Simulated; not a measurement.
BaWO₄: do energies and stresses tell the same story?

Method: DFT PBE+U, scalar-relativistic, plane waves, PAW.

Settings: cutoff 420 eV, Γ-centred mesh 6×6×6 on the computed 12-atom cell, Gaussian smearing of 0.02 eV; U_eff W 6.20 eV on the d shells (Löwdin-orthogonalised atomic orbitals); no spin polarisation.

Relaxed cell: I4_1/a, a = 5.703 Å, b = 5.703 Å, c = 12.809 Å, α = 90.00°, β = 90.00°, γ = 90.00°, 12 atoms in the primitive cell. Whether it is the stable form of this composition wasn't checked.

Energies at zero smearing and pressures from the stress tensor, at volumes with shape and atoms relaxed:
```csv
V (Å³/atom),E − E(first) (meV/atom),P (GPa)
15.273,0.00,9.43
15.794,-25.73,6.50
16.315,-42.58,3.97
16.836,-51.88,1.82
17.356,-54.76,0.01
17.877,-52.28,-1.50
18.398,-45.32,-2.75
19.092,-30.44,-4.08
```

Q: Check P = −dE/dV between neighbouring volumes, and get the bulk modulus from the pressures alone.

A: With 1 eV/Å³ = 160.2 GPa:
```
middle V (Å³/atom)  −ΔE/ΔV (GPa) mean P (GPa)
            15.534         7.918         7.962
            16.054         5.185         5.232
            16.575         2.860         2.893
            17.096         0.888         0.914
            17.617        -0.766        -0.745
            18.137        -2.139        -2.126
            18.745        -3.436        -3.415
```

The two differ by 0.05 GPa at most. The mean of two end pressures misses the average over a step by about ΔV² P″/12, up to 0.04 GPa here; with that taken off 0.01 GPa remains. Around V = 17.356 Å³/atom, the two neighbours give B = −V ΔP/ΔV = 17.356 × 3.32 / 1.041 = 55.3 GPa, against B0 = 54.4 GPa from the Birch–Murnaghan fit of the energies.

Spin–orbit coupling is left out, which can shift energies with elements as heavy as these.

Cost: 9 runs of about 37 core-minutes in all, on Arm Neoverse V1 (shared hosts).